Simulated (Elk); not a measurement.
# Band structure of HoBi

```
CELL_PARAMETERS angstrom
0.00000 3.14289 3.14289
3.14289 0.00000 3.14289
3.14289 3.14289 0.00000
ATOMIC_POSITIONS crystal
Ho 0.00000 0.00000 0.00000
Bi 0.50000 0.50000 0.50000
```

Atoms are numbered in the order listed.

The cell is the one relaxed in the Materials Project (mp-22866), not relaxed further here; entries there can be hypothetical.

Where the f shell is localised, expect the real compound to differ from this run without U.

Runs of this kind can end on a higher state of the open shell or of the magnetic order, so this needn't be the ground state of the method.

Spin–orbit coupling is left out, though it moves levels of the heavy atoms by tenths of an eV or more.

The calculation used DFT, PBE, all-electron APW+lo, Dirac cores, scalar-relativistic bands in Elk 11.2.3 with local patches.

The runs use a Γ-centred 9×9×9 k mesh, Fermi–Dirac smearing of 0.0816 eV, R·Kmax = 8 on the mean sphere radius, lmax = 10, spin-polarised from start moments Ho1 up, ending with a cell moment of 3.69 μB; no run of a second program bears this one out, and levels, gaps and moments can depend on Elk's basis and start.

Points in fractions of the reciprocal vectors of this cell: Γ (0, 0, 0), X (0.5, 0, 0.5), U (0.625, 0.25, 0.625), K (0.375, 0.375, 0.75), L (0.5, 0.5, 0.5), W (0.5, 0.25, 0.75). The path joins them by straight lines in the order Γ–X–U–K–Γ–L–W–X; legs that retrace an earlier one aren't tabulated. Energies are in eV from the Fermi level.

Problem. Metal or insulator at this level of theory?

Solution. No gap opens: metallic or semimetallic.

Problem. Tabulate bands 18 to 23 of the spin-up channel, counted from the lowest band of the run, along the path.

Solution. 
| k (1/Å) | point | band 18 | band 19 | band 20 | band 21 | band 22 | band 23 |
| --- | --- | --- | --- | --- | --- | --- | --- |
| 0.00 | Γ | 1.48 | 1.48 | 1.48 | 1.97 | 1.97 | 1.97 |
| 0.10 |  | 0.86 | 1.23 | 1.23 | 1.91 | 2.26 | 2.26 |
| 0.19 |  | -0.05 | 0.89 | 0.89 | 1.75 | 2.74 | 2.74 |
| 0.29 |  | -0.85 | 0.59 | 0.59 | 1.54 | 2.95 | 3.05 |
| 0.38 |  | -1.51 | 0.34 | 0.34 | 1.29 | 3.05 | 3.21 |
| 0.48 |  | -2.00 | 0.16 | 0.16 | 1.05 | 3.17 | 3.40 |
| 0.57 |  | -2.32 | 0.03 | 0.03 | 0.83 | 3.31 | 3.57 |
| 0.67 |  | -2.48 | -0.05 | -0.05 | 0.65 | 3.44 | 3.64 |
| 0.76 |  | -2.53 | -0.09 | -0.09 | 0.51 | 3.48 | 3.56 |
| 0.86 |  | -2.49 | -0.11 | -0.11 | 0.41 | 3.16 | 3.65 |
| 0.95 |  | -2.42 | -0.11 | -0.11 | 0.36 | 2.94 | 3.69 |
| 1.00 | X | -2.41 | -0.11 | -0.11 | 0.35 | 2.90 | 3.70 |
| 1.04 |  | -2.41 | -0.24 | -0.13 | 0.45 | 2.95 | 3.73 |
| 1.13 |  | -2.38 | -0.78 | -0.23 | 0.81 | 3.28 | 3.93 |
| 1.22 |  | -2.32 | -1.36 | -0.40 | 1.15 | 3.76 | 4.29 |
| 1.31 |  | -2.23 | -1.91 | -0.60 | 1.52 | 4.13 | 4.18 |
| 1.35 | U | -2.17 | -2.14 | -0.69 | 1.72 | 4.07 | 4.22 |
| 1.40 |  | -2.23 | -2.11 | -0.74 | 1.82 | 4.02 | 4.20 |
| 1.49 |  | -2.37 | -1.97 | -0.95 | 2.17 | 3.77 | 4.10 |
| 1.59 |  | -2.44 | -1.83 | -1.17 | 2.61 | 3.39 | 4.05 |
| 1.68 |  | -2.45 | -1.78 | -1.24 | 2.80 | 3.21 | 4.04 |
| 1.78 |  | -2.41 | -1.90 | -1.07 | 2.38 | 3.59 | 4.07 |
| 1.87 |  | -2.31 | -2.04 | -0.84 | 1.97 | 3.92 | 4.15 |
| 1.97 | K | -2.17 | -2.14 | -0.69 | 1.72 | 4.07 | 4.22 |
| 2.06 |  | -2.50 | -2.01 | -0.87 | 2.21 | 3.81 | 4.24 |
| 2.16 |  | -2.61 | -1.80 | -0.98 | 2.77 | 3.53 | 4.11 |
| 2.25 |  | -2.62 | -1.55 | -1.01 | 3.25 | 3.33 | 3.94 |
| 2.35 |  | -2.56 | -1.26 | -0.96 | 2.98 | 3.61 | 3.87 |
| 2.45 |  | -2.40 | -0.93 | -0.80 | 2.73 | 3.47 | 3.72 |
| 2.54 |  | -2.03 | -0.55 | -0.55 | 2.50 | 3.27 | 3.35 |
| 2.64 |  | -1.48 | -0.22 | -0.13 | 2.31 | 2.92 | 3.13 |
| 2.74 |  | -0.78 | 0.21 | 0.31 | 2.16 | 2.58 | 2.89 |
| 2.83 |  | 0.03 | 0.69 | 0.77 | 2.05 | 2.31 | 2.56 |
| 2.93 |  | 0.88 | 1.20 | 1.21 | 1.99 | 2.13 | 2.21 |
| 3.03 | Γ | 1.48 | 1.48 | 1.48 | 1.97 | 1.97 | 1.97 |
| 3.12 |  | 0.93 | 1.23 | 1.23 | 2.06 | 2.06 | 2.11 |
| 3.21 |  | 0.12 | 0.79 | 0.79 | 2.16 | 2.19 | 2.19 |
| 3.30 |  | -0.68 | 0.35 | 0.35 | 2.19 | 2.35 | 2.35 |
| 3.39 |  | -1.41 | -0.06 | -0.06 | 2.25 | 2.55 | 2.55 |
| 3.48 |  | -2.04 | -0.41 | -0.41 | 2.36 | 2.80 | 2.80 |
| 3.57 |  | -2.47 | -0.70 | -0.70 | 2.53 | 3.08 | 3.08 |
| 3.66 |  | -2.62 | -0.92 | -0.92 | 2.77 | 3.36 | 3.36 |
| 3.75 |  | -2.64 | -1.08 | -1.08 | 3.09 | 3.61 | 3.61 |
| 3.85 |  | -2.64 | -1.16 | -1.16 | 3.49 | 3.76 | 3.76 |
| 3.89 | L | -2.64 | -1.17 | -1.17 | 3.68 | 3.77 | 3.78 |
| 3.94 |  | -2.64 | -1.17 | -1.16 | 3.59 | 3.75 | 3.78 |
| 4.03 |  | -2.64 | -1.25 | -1.13 | 3.39 | 3.60 | 3.83 |
| 4.13 |  | -2.64 | -1.37 | -1.09 | 3.27 | 3.34 | 3.91 |
| 4.22 |  | -2.64 | -1.51 | -1.06 | 3.07 | 3.21 | 4.01 |
| 4.32 |  | -2.63 | -1.65 | -1.09 | 2.87 | 3.18 | 4.10 |
| 4.41 |  | -2.49 | -1.76 | -1.22 | 2.83 | 3.17 | 4.06 |
| 4.50 |  | -2.17 | -1.84 | -1.46 | 2.97 | 3.17 | 3.74 |
| 4.60 | W | -1.86 | -1.86 | -1.73 | 3.17 | 3.17 | 3.43 |
| 4.69 |  | -2.06 | -1.64 | -1.62 | 2.63 | 3.42 | 3.65 |
| 4.78 |  | -2.20 | -1.37 | -1.33 | 2.06 | 3.39 | 4.04 |
| 4.87 |  | -2.31 | -0.99 | -0.97 | 1.49 | 3.32 | 4.32 |
| 4.96 |  | -2.38 | -0.61 | -0.51 | 0.94 | 3.18 | 4.01 |
| 5.05 |  | -2.41 | -0.22 | -0.17 | 0.46 | 2.95 | 3.73 |
| 5.10 | X | -2.41 | -0.11 | -0.11 | 0.35 | 2.90 | 3.70 |

The Elk run behind this (2 atoms in its input) took 8.8 min (wall time) on one thread of Arm Neoverse N1. Launch command: `OMP_NUM_THREADS=1 elk`. The host was shared with other jobs.
